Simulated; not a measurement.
# BaBiO3 (Pm-3m): reference runs

Reference runs on BaBiO3: the cell as given and a disturbed copy.

Program: an electronic-structure code. These are calculated values, not measurements. Logs are shortened: lines on timing, memory, paths and dates and some standing lists are left out, and cuts for length are marked.

## Step 1: The crystal as given

The structure is cubic, space group Pm-3m (No. 221). Conventional cell: a = 4.428 Å, b = 4.428 Å, c = 4.428 Å, α = 90.00°, β = 90.00°, γ = 90.00°. Bi (site symmetry m-3m) has 6 O at 2.21 Å as nearest neighbours. Ba (site symmetry m-3m) has 12 O at 3.13 Å as nearest neighbours. Around O (site symmetry 4/mmm) lie 2 Bi at 2.21 Å.

The cell comes from a database or a generator and needn't be the stable form of this composition.

## Step 2: Single point, PBE

Contents of input.yaml:

```yaml
crystal:
  lattice:
    - [4.428113, 0.0, 0.0]
    - [0.0, 4.428113, 0.0]
    - [0.0, 0.0, 4.428113]
  atoms:
    - { symbol: Bi, position: [0.0, 0.0, 0.0] }
    - { symbol: Ba, position: [0.5, 0.5, 0.5] }
    - { symbol: O, position: [0.0, 0.0, 0.5] }
    - { symbol: O, position: [0.5, 0.0, 0.0] }
    - { symbol: O, position: [0.0, 0.5, 0.0] }
hamiltonian:
  xc: pbe
  pseudopotentials: { kind: paw }
kpoints:
  mp_grid: { grid: [6, 6, 6] }
scf:
  occupations: { method: fermi_dirac, width: 0.05 }
output:
  forces: true
  stress: true
  eigenvalues: true
```

Potentials or basis: built-in PAW.

Started as:

```sh
$ dft run input.yaml --threads 2 --pin off --max-ram 5120MiB --backend cpu --events-out ev --progress --plain --runs-dir out
```

The program printed:

```text
Warning: RAYON_NUM_THREADS=2 ignored (pool sized by the plan → 2); use --threads N
Engine: dft, aarch64-unknown-linux-gnu
Pseudopotentials: kind: paw
Pseudopotential: Bi, paw, valence charge 15, recommended cutoff 420 eV (normal), Bi.paw
Pseudopotential: Ba, paw, valence charge 10, recommended cutoff 420 eV (normal), Ba.paw
Pseudopotential: O, paw, valence charge 6, recommended cutoff 420 eV (normal), O.paw
Functional definition: PBE
  parameter kappa = 0.804
  parameter beta = 0.06672455060314922
  exchange = pbe_x(kappa = kappa, mu = beta*pi^2/3)
  correlation = pbe_c(beta = beta)
Crystal: 5 atoms, lattice volume = 86.827 Å³
Basis set: ecut = 420 eV, 1743 PW (Γ), exchange–correlation on 60×60×60 points (8 copies of the dense FFT grid, shifted against one another)
Bands: 27, of which v1, the nominal top of the filled ones, is band 22 counted from 1 (21 counted from 0)
Symmetry: 48 space group operations
Space group: Pm-3m (ITA 221), of the structure as read, at distance tolerance 4.4e-5 Å
k-points: 20 of 216
Non-local potential: Bi, projectors of the file, l = 0: 2, l = 1: 2, l = 2: 2, l = 3: 2
Non-local potential: Ba, projectors of the file, l = 0: 3, l = 1: 2, l = 2: 2, l = 3: 2
Non-local potential: O, projectors of the file, l = 0: 2, l = 1: 2, l = 2: 1
PAW form: soft (Blöchl's): semilocal exchange-correlation on the pseudo side does not see the compensation charge
PAW one-centre angular grid: Bi, 590 points (default); XC on 64 Gauss nodes
PAW one-centre angular grid: Ba, 194 points (default); XC on 64 Gauss nodes
PAW one-centre angular grid: O, 110 points (default); XC on 64 Gauss nodes
Initial density: superposition of atomic densities (neutral atoms: chi_scale 0, normalization atom), corrected by the library's trained network
Initial wavefunctions: pseudopotential atomic-orbital guess
Functional: x = pbe(κ = 0.804, μ = 0.2195149727645171), c = pbe(β = 0.06672455060314922)
SCF iter   1: F=—  HF=-20049.879341 eV  |F-HF|=—  |Δ(HF+E_count)|=         —  Δρ=1.48e-3  dr2=5.49e-4  ethr=1.77e-3  ⟨swp⟩=9.1  Hψ=3077  notcnv=0
preconditioner: auto → Kerker (q_TF=auto, 2.427 Å⁻¹)  [metal: Δε(μ)=0.138 eV  Ē_g=16.155 eV  σ=0.050 eV  W_gap=0.50  n_scr=18 (ndim 8)  ℏωp=25.5 eV  f_vac=0.005  D(μ)=1.68/eV (n_scr^D=6)]
SCF iter   2: F=—  HF=-20049.880135 eV  |F-HF|=—  |Δ(HF+E_count)|=   7.94e-4  Δρ=1.09e-3  dr2=1.10e-3  ethr=1.28e-6  ⟨swp⟩=2.4  Hψ=1155  notcnv=0  defer=2
SCF iter   3: F=—  HF=-20049.880111 eV  |F-HF|=—  |Δ(HF+E_count)|=   2.37e-5  Δρ=4.97e-4  dr2=2.59e-4  ethr=1.28e-6  ⟨swp⟩=2.0  Hψ=688  notcnv=0  defer=7
SCF iter   4: F=—  HF=-20049.880147 eV  |F-HF|=—  |Δ(HF+E_count)|=   3.60e-5  Δρ=1.55e-4  dr2=4.22e-5  ethr=6.02e-7  ⟨swp⟩=2.1  Hψ=628  notcnv=0  defer=7
SCF iter   5: F=—  HF=-20049.879898 eV  |F-HF|=—  |Δ(HF+E_count)|=   2.49e-4  Δρ=1.03e-4  dr2=1.50e-5  ethr=9.81e-8  ⟨swp⟩=2.3  Hψ=843  notcnv=0  defer=7
SCF iter   6: F=—  HF=-20049.879895 eV  |F-HF|=—  |Δ(HF+E_count)|=   2.90e-6  Δρ=6.44e-5  dr2=4.88e-6  ethr=3.50e-8  ⟨swp⟩=1.7  Hψ=643  notcnv=0  defer=7
SCF iter   7: F=—  HF=-20049.879894 eV  |F-HF|=—  |Δ(HF+E_count)|=   1.39e-6  Δρ=2.08e-5  dr2=4.65e-7  ethr=1.14e-8  ⟨swp⟩=2.0  Hψ=651  notcnv=0  defer=7
SCF iter   8: F=-20049.879894 eV  HF=-20049.879894 eV  |F-HF|=2.60e-8  |Δ(HF+E_count)|=   1.35e-7  Δρ=5.32e-6  dr2=3.07e-8  ethr=2.33e-10  ⟨swp⟩=8.9  Hψ=2990  notcnv=0
SCF 1 converged in 8 iterations: F = -20049.879894 eV  dr2 = 3.07e-8
SCF converged after 8 iterations
Free energy (F): -20049.879894 eV
Harris-Foulkes:  -20049.879894 eV  (|F-HF|=2.60e-8)
Internal energy: -20049.867205 eV  (E = F + TS)
E sigma→0 (E₀):  -20049.873549 eV
Entropy (-TS):   -0.012689 eV (-2.538 meV/atom)
Fermi energy:    9.804127 eV
--- Per-component energies (eV) ---
  E_band       = -105.993954
  E_kinetic    = 992.098991
  E_local      = -2899.506011  (includes V_loc(G=0)·N_el)
  E_nonlocal   = 767.931886
  E_hartree    = 1014.229249
  E_xc         = -540.845438
  E_vxc        = -562.555421  (∫ρ·V_xc dr)
  E_paw        = -16365.289214  (= ΣΔE_a)
  E_vpaw       = -432.435581  (= ΣTr[D̂ρ^β])
  E_aug_tail   = 0.006613  (compensation charges beyond the density's cutoff)
  E_ewald      = -3018.493281
  E_smearing   = -0.012689  (= −TS)
  E_closure    = 0.000000  (closes the sum)
  Σ components = -20049.879894   (vs F -20049.879894, Δ=0.00e0)
--- Forces (eV/Å), atoms counted from 1 ---
  atom   1  Bi    -0.00000000    -0.00000000    -0.00000000
  atom   2  Ba     0.00000000     0.00000000     0.00000000
  atom   3  O      0.00000000    -0.00000000     0.00000000
  atom   4  O     -0.00000000    -0.00000000     0.00000000
  atom   5  O      0.00000000     0.00000000    -0.00000000
  max |Σ_I F_I| component: 3.36e-29 eV/Å
--- Stress (GPa, compression-positive) ---
       -0.985721       0.000000       0.000000
        0.000000      -0.985721      -0.000000
        0.000000       0.000000      -0.985721
  P = ⅓ Tr σ = -0.9857 GPa (-9.857 kbar)
--- Band table (eV; the first three rows and the last of 20) ---
  k-point 0: bands = ["-17.2993", "-13.1643", "-13.1643", "-12.7744", "-12.7744", "-12.7744", "-8.9071", "-6.5852", "-6.5852", "-2.4220", "-2.4220", "-2.4220", "3.2466", "4.0089", "4.0089", "4.0089", "7.5723", "7.5723", "7.5723", "7.8022", "7.8022", "7.8022", "12.9780", "12.9780", "14.0245", "14.9113", "14.9113"]
  k-point 1: bands = ["-17.2933", "-13.1641", "-13.1246", "-12.7766", "-12.7766", "-12.7744", "-8.8404", "-6.8085", "-6.5824", "-2.4029", "-2.4029", "-2.3905", "2.1631", "4.0145", "4.0145", "5.3841", "7.4417", "7.5146", "7.5146", "7.7483", "7.7483", "7.8701", "13.3000", "13.3110", "14.4914", "14.9741", "15.1343"]
  k-point 2: bands = ["-17.2812", "-13.1636", "-13.0432", "-12.7809", "-12.7809", "-12.7742", "-8.6332", "-7.3225", "-6.5767", "-2.3640", "-2.3640", "-2.3408", "1.3441", "4.0201", "4.0201", "6.2828", "7.2059", "7.4345", "7.4345", "7.6241", "7.6241", "8.7973", "13.9574", "13.9727", "15.1143", "15.5403", "15.5403"]
  k-point 19: bands = ["-17.2394", "-12.8983", "-12.8983", "-12.7919", "-12.7919", "-12.7919", "-7.6799", "-7.6799", "-7.6799", "-2.6279", "-2.6279", "-2.6279", "-2.2513", "6.8784", "6.8784", "6.8784", "7.6023", "7.6023", "8.3680", "8.3680", "8.3680", "12.1645", "12.1645", "12.1645", "12.6917", "16.6495", "16.6495"]
```

It took 2 s on 2 threads of Arm Neoverse V1, shared host; peak memory 0.37 GiB.

Results:

```
Free energy            : -20049.8799 eV
Pressure               : -1.0 GPa
Band gap on the k mesh : none (metal or under the smearing width)
```

Caveat: the pressure holds a Pulay correction of +0.5 GPa for the finite cutoff; spin-orbit coupling is left out, which moves the levels of the heavy elements; an odd number of electrons without spin polarisation forces a metal; a magnetic or distorted state may lie lower.

## Step 3: Single point, PBE (atoms moved at random, drawn with an rms of 0.05 Å)

Contents of input.yaml:

```yaml
crystal:
  lattice:
    - [4.428113, 0.0, 0.0]
    - [0.0, 4.428113, 0.0]
    - [0.0, 0.0, 4.428113]
  atoms:
    - { symbol: Bi, position: [0.002028, -0.002754, 0.005971] }
    - { symbol: Ba, position: [0.496938, 0.50638, 0.503029] }
    - { symbol: O, position: [0.001276, -0.00761, 0.495564] }
    - { symbol: O, position: [0.495224, 0.005286, 0.005156] }
    - { symbol: O, position: [0.007065, 0.487863, -0.007906] }
hamiltonian:
  xc: pbe
  pseudopotentials: { kind: paw }
kpoints:
  mp_grid: { grid: [6, 6, 6] }
scf:
  occupations: { method: fermi_dirac, width: 0.05 }
output:
  forces: true
  stress: true
  eigenvalues: true
```

Potentials or basis: built-in PAW.

Started as:

```sh
$ dft run input.yaml --threads 2 --pin off --max-ram 5120MiB --backend cpu --events-out ev --progress --plain --runs-dir out
```

Wall time 15 s (2 threads of Arm Neoverse V1, shared host); peak memory 0.47 GiB.

It converged, with:

```
Free energy            : -20049.8556 eV
Pressure               : -0.7 GPa
Largest force          : 0.415 eV/Å
Band gap on the k mesh : none (metal or under the smearing width)
```

Forces on the atoms (eV/Å):
```
Bi  -0.199 -0.118 -0.341
Ba  -0.002 -0.079  0.046
O   -0.031 -0.080  0.310
O    0.287 -0.133 -0.034
O   -0.055  0.411  0.018
```

Stress tensor (GPa, compression positive):
```
-0.79 -0.06 -0.02
-0.06 -0.79 -0.02
-0.02 -0.02 -0.66
```

Levels at points of the mesh, in eV from the Fermi level:
```csv
k point,band 18,band 19,band 20,band 21,band 22,band 23,band 24,band 25,band 26,band 27
"(0.00, 0.00, 0.00)",-2.24,-2.23,-2.01,-2.00,-2.00,3.17,3.18,4.22,5.11,5.11
"(0.00, 0.00, -0.50)",-2.38,-2.36,-2.28,-2.27,-0.05,4.32,4.53,5.39,5.88,5.91
"(0.00, -0.50, 0.00)",-2.38,-2.38,-2.27,-2.25,-0.05,4.31,4.54,5.39,5.91,5.92
"(0.00, -0.50, -0.50)",-2.59,-2.57,-2.21,-1.48,1.51,4.33,4.35,4.88,5.29,6.03
"(-0.50, 0.00, 0.00)",-2.38,-2.37,-2.27,-2.26,-0.05,4.31,4.52,5.39,5.87,5.91
"(-0.50, 0.00, -0.50)",-2.55,-2.55,-2.21,-1.48,1.49,4.32,4.36,4.89,5.29,6.18
"(-0.50, -0.50, 0.00)",-2.58,-2.57,-2.21,-1.47,1.48,4.32,4.38,4.87,5.31,6.12
"(-0.50, -0.50, -0.50)",-2.20,-1.45,-1.45,-1.44,2.29,2.37,2.39,2.96,6.84,6.85
```

Caveat: the pressure holds a Pulay correction of +0.5 GPa for the finite cutoff; spin-orbit coupling is left out, which moves the levels of the heavy elements; an odd number of electrons without spin polarisation forces a metal; a magnetic or distorted state may lie lower.
